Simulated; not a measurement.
EuZn2Sb2:

```
Eu Sb Zn
1.0
     4.51087    0.00000    0.00000
    -2.25543    3.90652    0.00000
     0.00000    0.00000    7.52255
Eu Sb Zn
1 2 2
Direct
  0.00000 0.00000 0.00000
  0.33333 0.66667 0.26743
  0.66667 0.33333 0.73257
  0.33333 0.66667 0.63850
  0.66667 0.33333 0.36150
```

The cell is a database's computed one.

```yaml
Program: an electronic-structure code
Task: relaxation of cell and atoms
Functional: revPBE
Dispersion: D4
Potentials_or_basis: built-in PAW
Cutoff: "420 eV (not typed: the program's choice for these potentials)"
k_mesh: 7 × 7 × 4
Occupations: fermi-dirac, width 0.05 eV
Spin: collinear spin, ferromagnetic start
Starting_moments: "[7.0, 0.0, 0.0, 0.0, 0.0] μB"
```

At the start: volume 26.51 Å³/atom.

Question: Where does the relaxation end?

Answer: It ends after 6 steps and the volume is 25.58 Å³/atom (-3.5 %); space group P-3m1 (No. 164, to 0.05 Å); moment 6.95 μB per cell.

The path:
| step | energy change (eV) | largest force (eV/Å) | volume (Å³) |
| --- | --- | --- | --- |
| 1 | 0.0000 | 0.1617 | 132.56 |
| 2 | -0.0327 | 0.1258 | 127.04 |
| 3 | -0.0354 | 0.0829 | 127.65 |
| 4 | -0.0368 | 0.0127 | 128.02 |
| 5 | -0.0370 | 0.0054 | 127.88 |
| 6 | -0.0349 | 0.0056 | 127.88 |

Final structure:
```
Eu Sb Zn
1.0
     4.49630    0.00000    0.00000
    -2.24815    3.89391    0.00000
     0.00000    0.00000    7.30383
Eu Sb Zn
1 2 2
Direct
  0.00000 0.00000 0.00000
  0.33333 0.66667 0.26105
  0.66667 0.33333 0.73895
  0.33333 0.66667 0.63862
  0.66667 0.33333 0.36138
```

Caveat: the plane-wave basis is chosen anew once the cell has moved, so the energies of steps on either side of that aren't comparable; a cell with one magnetic atom can't hold antiferromagnetic order, which such compounds often take; without U or exact exchange the f levels are misplaced, which can close gaps and shift moments and volumes; pairwise dispersion overbinds metals, which lowers pressure and volume; the PAW data sets come from PBE, with cores solved anew for the run's functional, which leaves a small shift of forces and pressure.

Timing: the revPBE+D4 cell relaxation behind this (5 atoms in its input) took 28 s of wall time on 2 threads of AMD EPYC 9R45 (Zen 5), with a peak memory of 0.71 GiB. Command: `dft run input.yaml --threads 2 --pin off --max-ram 5632MiB --backend cpu --events-out ev --progress --plain --runs-dir out`. The host was shared with other jobs. The program was a development build.
